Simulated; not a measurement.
## ScF3 with Zr replacing Sc: gradients before and after relaxing the atoms

Start: a supercell of ScF3 (space group R-3c) built from an entry of the Crystallography Open Database (COD; perhaps a calculated or model structure), with all atoms left at the host's positions.

```cif
data_ZrSc7F24
_symmetry_space_group_name_H-M 'R-3:H'
_symmetry_Int_Tables_number 148
_cell_length_a 10.4889
_cell_length_b 10.4889
_cell_length_c 14.1092
_cell_angle_alpha 90.000
_cell_angle_beta 90.000
_cell_angle_gamma 120.000
loop_
_atom_site_label
_atom_site_type_symbol
_atom_site_symmetry_multiplicity
_atom_site_Wyckoff_symbol
_atom_site_fract_x
_atom_site_fract_y
_atom_site_fract_z
Zr Zr 3 b 0.0000 0.0000 0.5000
Sc2 Sc 9 d 0.8333 0.1667 0.1667
Sc5 Sc 3 a 0.0000 0.0000 0.0000
Sc6 Sc 9 e 0.1667 0.8333 0.3333
F9 F 18 f 0.8333 0.9678 0.4167
F10 F 18 f 0.0000 0.8012 0.7500
F11 F 18 f 0.8333 0.4678 0.4167
F12 F 18 f 0.3333 0.9678 0.4167
```

One atom of each set is listed; the run and its k-mesh use a cell of 32 atoms with edges of 7.67, 7.67, 7.67 Å.

All values are calculated (DFT, PBE, plane waves and PAW, scalar-relativistic, 420 eV cutoff, Γ-centred 3×3×3 k-points, Fermi–Dirac smearing 0.01 eV, cell charge +1), not measured.

The largest force at the start is 0.58 eV/Å. Relaxing the ions at fixed cell moves them by 0.175 Å at most (atom 13, F) and 0.111 Å rms.

```json
{"site": "Zr", "moved (Å)": "0.000", "first shell before": "6 F at 1.99 Å", "first shell after": "6 F at 2.02 Å", "V_zz before (10²¹ V/m²)": "-2.62", "η before": "0.00"}
{"site": "Sc2", "moved (Å)": "0.000", "first shell before": "6 F at 1.99 Å", "first shell after": "6 F at 2.01–2.04 Å", "V_zz before (10²¹ V/m²)": "-1.00", "η before": "0.44"}
{"site": "Sc5", "moved (Å)": "0.000", "first shell before": "6 F at 1.99 Å", "first shell after": "6 F at 2.02 Å", "V_zz before (10²¹ V/m²)": "-0.88", "η before": "0.00"}
{"site": "Sc6", "moved (Å)": "0.000", "first shell before": "6 F at 1.99 Å", "first shell after": "6 F at 2.00–2.07 Å", "V_zz before (10²¹ V/m²)": "1.96", "η before": "0.52"}
{"site": "F9", "moved (Å)": "0.175", "first shell before": "1 Zr at 1.99 Å, 1 Sc at 1.99 Å, angle 149°", "first shell after": "1 Zr at 2.02 Å, 1 Sc at 2.07 Å, angle 139°", "V_zz before (10²¹ V/m²)": "4.83", "η before": "0.16"}
{"site": "F10", "moved (Å)": "0.106", "first shell before": "2 Sc at 1.99 Å, angle 149°", "first shell after": "2 Sc at 2.00–2.04 Å, angle 143°", "V_zz before (10²¹ V/m²)": "4.97", "η before": "0.27"}
{"site": "F11", "moved (Å)": "0.086", "first shell before": "2 Sc at 1.99 Å, angle 149°", "first shell after": "2 Sc at 2.01–2.02 Å, angle 144°", "V_zz before (10²¹ V/m²)": "4.94", "η before": "0.18"}
{"site": "F12", "moved (Å)": "0.126", "first shell before": "2 Sc at 1.99 Å, angle 149°", "first shell after": "2 Sc at 2.01–2.04 Å, angle 143°", "V_zz before (10²¹ V/m²)": "4.96", "η before": "0.24"}
```

Task: What are V_zz and η after the relaxation?

Result: 

| site | V_zz after | η after | change of V_zz |
| --- | --- | --- | --- |
| Zr | -1.16 | 0.00 | +1.46 |
| Sc2 | -1.51 | 0.24 | -0.51 |
| Sc5 | -0.30 | 0.00 | +0.58 |
| Sc6 | 3.66 | 0.10 | +1.70 |
| F9 | 5.28 | 0.26 | +0.45 |
| F10 | 5.36 | 0.31 | +0.39 |
| F11 | 5.23 | 0.22 | +0.29 |
| F12 | 5.35 | 0.29 | +0.39 |

The largest change of V_zz is on Sc6, from 1.96 to 3.66. In per cent, |V_zz| changes by -56 on Zr, -66 to +87 on Sc, +6 to +9 on F (all sites that start above 0.5). Where |V_zz| stays above 0.1, η moves most on Sc6, from 0.52 to 0.10. The host's own positions weren't relaxed first, so part of the change far from the defect can be the host's relaxation.

The defect repeats with the cell of 32 atoms, so it feels its images: sites between two images don't show the values beside a lone defect, and zeros or small values of η there can come from the images' arrangement. F and Sc carry a gradient in the pure host already, so the values there aren't the defect's effect alone. A uniform background compensates the cell's charge. Without spin–orbit coupling (the program notes it for Zr) the gradients can shift by some per cent, and by up to a factor of two, as the program warns.
Before: The cell keeps the host's lattice, where the PBE pressure is 10 GPa (in a charged cell this depends on the convention for the mean potential). The neighbours have not yet relaxed around the defect (largest force 0.58 eV/Å), so a real crystal will differ.
After: The relaxation keeps the site symmetry -3 of the start, so the impurity can't leave its site; a start off the site could end lower.

Of two timed runs behind this (inputs of 32 atoms), the shorter took 81 s of wall time and the longer 4.5 min, on one thread of Intel Xeon at 2.5 GHz (Skylake/Cascade Lake). Launch command: `dft run input.yaml --threads 1 --pin off --max-ram 3072MiB --backend cpu --events-out ev --progress --plain --runs-dir out`. The machines were shared, and the program was a development build.
